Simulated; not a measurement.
A run of the program is set up as follows.

File input.yaml:

```yaml
crystal:
  lattice:
    - [0.0, 2.9785, 2.9785]
    - [2.9785, 0.0, 2.9785]
    - [2.9785, 2.9785, 0.0]
  atoms:
    - { symbol: Eu, position: [0.0, 0.0, 0.0], spin: 7.0 }
    - { symbol: S, position: [0.5, 0.5, 0.5] }
hamiltonian:
  xc: pbe
  pseudopotentials: { kind: paw }
magnetization:
  spin_polarized: true
kpoints:
  mp_grid: { grid: [8, 8, 8] }
scf:
  occupations: { method: gaussian, width: 0.021 }
output:
  forces: true
  stress: true
  eigenvalues: true
```

Potentials or basis: built-in PAW.

The run is started by

```bash
$ dft run input.yaml --threads 2 --pin off --max-ram 5632MiB --backend cpu --events-out ev --progress --plain --runs-dir out
```

Predict the pressure.

-2.5 GPa.

Predict the site moments.

Eu +6.76; S -0.06 μB.

Predict the net moment.

6.99 μB per cell.

What does it give for the absolute moment?

7.12 μB per cell.

Caveat: spin-orbit coupling is left out, which moves the levels of the heavy elements; a cell with one magnetic atom can't hold antiferromagnetic order, which such compounds often take; without U or exact exchange the f levels are misplaced, which can close gaps and shift moments and volumes. The state reached can hang on the start; a lower one may exist.

**Experimental background.**

From “Crystal-field mediated electronic transitions of EuS up to 35 GPa”, 2022, pmc:8786971, for a powder of EuS at 300 K: band gap 1.72 eV (optical).

A measured gap of EuS is 1.72 eV (optical; 300 K; powder; “Crystal-field mediated electronic transitions of EuS up to 35 GPa”, 2022, pmc:8786971); the calculated 0.00 eV misses it by -1.72 eV. So large a miss can be the level of theory's own, or it may mean another phase, state or a wrong row. Spin-orbit coupling on Eu is left out. The value is that of PBE on a finite k mesh, which can miss the band edges, without temperature or zero-point motion. Semilocal functionals fall short of measured gaps as a rule. The run's magnetic order (collinear spin, ferromagnetic start) needn't be the measured crystal's.

Time and hardware: the PBE single point behind this (2 atoms in its input) took 3 s (wall time) on 2 threads of Arm Neoverse V2, with a peak memory of 0.37 GiB. The host was shared, so the time is rough. The program was a development build.
